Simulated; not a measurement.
# SrCuO2: magnetic states, part 2 of 2

Aim: for SrCuO2, compare magnetic states.

DFT PBE, scalar-relativistic, plane waves, PAW. The steps go on from the part before.

### Step 3. Single point: total moment held at 4 μB

File input.yaml:

```yaml
crystal:
  lattice:
    - [3.574, 0.0, 0.0]
    - [1.787, 8.166, 0.0]
    - [0.0, 0.0, 7.822]
  atoms:
    - { symbol: Sr, position: [0.6686, 0.6628, 0.125] }
    - { symbol: Sr, position: [0.6686, 0.6628, 0.625] }
    - { symbol: Sr, position: [0.3314, 0.3372, 0.375] }
    - { symbol: Sr, position: [0.3314, 0.3372, 0.875] }
    - { symbol: Cu, position: [0.939, 0.122, 0.125], spin: 1.0 }
    - { symbol: Cu, position: [0.939, 0.122, 0.625], spin: 1.0 }
    - { symbol: Cu, position: [0.061, 0.878, 0.375], spin: 1.0 }
    - { symbol: Cu, position: [0.061, 0.878, 0.875], spin: 1.0 }
    - { symbol: O, position: [0.055, 0.89, 0.125] }
    - { symbol: O, position: [0.055, 0.89, 0.625] }
    - { symbol: O, position: [0.945, 0.11, 0.375] }
    - { symbol: O, position: [0.945, 0.11, 0.875] }
    - { symbol: O, position: [0.822, 0.356, 0.125] }
    - { symbol: O, position: [0.822, 0.356, 0.625] }
    - { symbol: O, position: [0.178, 0.644, 0.375] }
    - { symbol: O, position: [0.178, 0.644, 0.875] }
magnetization:
  spin_polarized: true
  initial_magnetization: 4
  spin_locking: { lock_magnetization: hard }
scf:
  occupations: { method: gaussian, width: 0.02 }
output:
  forces: true
  stress: true
  populations: true
hamiltonian:
  xc: pbe
kpoints:
  mp_grid: { grid: [8, 4, 4] }
```

Run with:

```bash
$ dft run input.yaml --threads 4 --pin off --max-ram 8192MiB --backend cpu --events-out ev --progress --plain --runs-dir out
```

The log of the run, shortened:

```text
Warning: crystal.symmetry: narrowed to the stabiliser of the k-point mesh — unitary ops 16 → 8; excluded 8 operations that carry a point of the 8×4×4 mesh (shift [0, 0, 0]) off the mesh (the run samples exactly the mesh kpoints.mp_grid names, as under crystal.symmetry.detect: false, and [...]
Warning: output.stress: scf.convergence.dr2_threshold = 1e-7 eV (the SCF's general default) is looser than the 1.6e-9 eV advised for a printed stress (1e-10 eV for each atom of the cell: 16). What an SCF threshold leaves in a stress goes as its square root, and in the free energy as the [...]
Warning: RAYON_NUM_THREADS=4 ignored (pool sized by the plan → 4); use --threads N
[...]
Pseudopotentials: kind: paw
Pseudopotential: Sr, paw, valence charge 10, recommended cutoff 420 eV (normal), Sr.paw
Pseudopotential: Cu, paw, valence charge 19, recommended cutoff 420 eV (normal), Cu.paw
Pseudopotential: O, paw, valence charge 6, recommended cutoff 420 eV (normal), O.paw
Functional definition: PBE
[...]
Crystal: 16 atoms, lattice volume = 228.287 Å³
[...]
  atom   2  Sr    -0.00000434     0.05352476     0.00000000
  atom   3  Sr     0.00000434    -0.05352476    -0.00000000
  atom   4  Sr     0.00000434    -0.05352476    -0.00000000
  atom   5  Cu     0.00001392     0.22731140    -0.00000000
  atom   6  Cu     0.00001392     0.22731140    -0.00000000
  atom   7  Cu    -0.00001392    -0.22731140     0.00000000
  atom   8  Cu    -0.00001392    -0.22731140     0.00000000
[...]
--- Stress (GPa, compression-positive) ---
        2.134585      -0.000019       0.000000
       -0.000019       5.972971       0.000000
        0.000000       0.000000       4.669790
  P = ⅓ Tr σ = 4.2591 GPa (42.591 kbar)
--- Band table (eV; the first three rows and the last of 108) ---
[...]
--- Löwdin populations: 16 sites ---
  site symbol       q [e]    m [muB]
     0     Sr      8.3315    -0.0004
     1     Sr      8.3315    -0.0004
     2     Sr      8.3315    -0.0004
     3     Sr      8.3315    -0.0004
     4     Cu     17.9697     0.5219
     5     Cu     17.9697     0.5219
     6     Cu     17.9697     0.5219
     7     Cu     17.9697     0.5219
     8      O      7.0627     0.3356
     9      O      7.0627     0.3356
    10      O      7.0627     0.3356
    11      O      7.0627     0.3356
    12      O      7.2175     0.1357
    13      O      7.2175     0.1357
    14      O      7.2175     0.1357
    15      O      7.2175     0.1357
  spilling = 0.010209 (of n_electrons = 164.000000)
```

Run time: 49 s. Hardware: 4 threads of INTEL XEON PLATINUM 8581C at 2.10GHz (Emerald Rapids), shared host; peak memory 2 GiB.

By site:

```
atom  moment in the atom's sphere (μB)  Löwdin electrons
 Sr1                              0.00              8.33
 Sr2                              0.00              8.33
 Sr3                              0.00              8.33
 Sr4                              0.00              8.33
 Cu5                              0.59             17.97
 Cu6                              0.59             17.97
 Cu7                              0.59             17.97
 Cu8                              0.59             17.97
  O9                              0.26              7.06
 O10                              0.26              7.06
 O11                              0.26              7.06
 O12                              0.26              7.06
 O13                              0.10              7.22
 O14                              0.10              7.22
 O15                              0.10              7.22
 O16                              0.10              7.22
```

The Löwdin counts miss 1.67 of the 164 electrons, which the atomic orbitals do not span, so they are no charges.

### Step 4. Single point: moments ++−−

input.yaml, as its differences from that of step 3:

```diff
@@ -12,4 +12,4 @@
     - { symbol: Cu, position: [0.939, 0.122, 0.625], spin: 1.0 }
-    - { symbol: Cu, position: [0.061, 0.878, 0.375], spin: 1.0 }
-    - { symbol: Cu, position: [0.061, 0.878, 0.875], spin: 1.0 }
+    - { symbol: Cu, position: [0.061, 0.878, 0.375], spin: -1.0 }
+    - { symbol: Cu, position: [0.061, 0.878, 0.875], spin: -1.0 }
     - { symbol: O, position: [0.055, 0.89, 0.125] }
@@ -24,4 +24,2 @@
   spin_polarized: true
-  initial_magnetization: 4
-  spin_locking: { lock_magnetization: hard }
 scf:
```

Run with:

```bash
$ dft run input.yaml --threads 4 --pin off --max-ram 8192MiB --backend cpu --events-out ev --progress --plain --runs-dir out
```

The log of the run, shortened:

```text
Warning: crystal.symmetry: narrowed to the stabiliser of the k-point mesh — unitary ops 8 → 4; excluded 4 operations that carry a point of the 8×4×4 mesh (shift [0, 0, 0]) off the mesh (the run samples exactly the mesh kpoints.mp_grid names, as under crystal.symmetry.detect: false, and [...]
Warning: RAYON_NUM_THREADS=4 ignored (pool sized by the plan → 4); use --threads N
[...]
[... 5 set-up lines as earlier in the session ...]
[...]
Crystal: 16 atoms, lattice volume = 228.287 Å³
Basis set: ecut = 420 eV, 4405 PW (Γ), exchange–correlation on 48×120×108 points (8 copies of the dense FFT grid, shifted against one another)
Bands: 101, of which v1, the nominal top of the filled ones, is band 82 counted from 1 (81 counted from 0)
Symmetry: 4 space group operations
[...]
  atom   5  Cu    -0.00000464     0.42923497    -0.00000000
  atom   6  Cu    -0.00000464     0.42923497    -0.00000000
  atom   7  Cu     0.00000465    -0.42922586     0.00000000
  atom   8  Cu     0.00000465    -0.42922586     0.00000000
[...]
--- Stress (GPa, compression-positive) ---
        2.280038      -0.000101      -0.000000
       -0.000101       2.595448       0.000000
       -0.000000       0.000000       4.167891
  P = ⅓ Tr σ = 3.0145 GPa (30.145 kbar)
--- Band table (eV; the first three rows and the last of 108) ---
[...]
--- Löwdin populations: 16 sites ---
  site symbol       q [e]    m [muB]
     0     Sr      8.3278     0.0000
     1     Sr      8.3278     0.0000
     2     Sr      8.3278    -0.0000
     3     Sr      8.3278    -0.0000
     4     Cu     18.0389     0.0001
     5     Cu     18.0389     0.0001
     6     Cu     18.0389    -0.0001
     7     Cu     18.0389    -0.0001
     8      O      7.0218    -0.0000
     9      O      7.0218    -0.0000
    10      O      7.0218     0.0000
    11      O      7.0218     0.0000
    12      O      7.2057     0.0000
    13      O      7.2057     0.0000
    14      O      7.2057    -0.0000
    15      O      7.2057    -0.0000
  spilling = 0.009899 (of n_electrons = 164.000000)
```

Wall time 2 min (4 threads of INTEL XEON PLATINUM 8581C at 2.10GHz (Emerald Rapids), shared host); peak memory 1.9 GiB.

Site by site:

```
atom  Löwdin electrons
 Sr1              8.33
 Sr2              8.33
 Sr3              8.33
 Sr4              8.33
 Cu5             18.04
 Cu6             18.04
 Cu7             18.04
 Cu8             18.04
  O9              7.02
 O10              7.02
 O11              7.02
 O12              7.02
 O13              7.21
 O14              7.21
 O15              7.21
 O16              7.21
```

The Löwdin counts miss 1.62 of the 164 electrons, which the atomic orbitals do not span, so they are no charges.

### Step 5. The runs side by side

The summary covers parts 1 to 2.

| step | volume (Å³/atom) | pressure (GPa) | energy above the lowest (meV/atom) | gap on the mesh (eV) | moment (μB/cell) | largest site moment (μB) | time |
| --- | --- | --- | --- | --- | --- | --- | --- |
| 2 | 14.27 | 3.0 | 0.0 | 0.31 | 0.00 | 0.28 | 49 s |
| 3 | 14.27 | 4.3 | 83.2 | 0.00 | 4.00 | 0.59 | 49 s |
| 4 | 14.27 | 3.0 | 1.5 | 0.17 | 0.00 | 0.00 | 2 min |

The starting moments died out in step 4. Other magnetic orders or occupations could lie lower; they were not searched in full.

The gaps are Kohn-Sham values of a semilocal functional, not quasiparticle or optical gaps. Such gaps usually fall short of the measured ones.
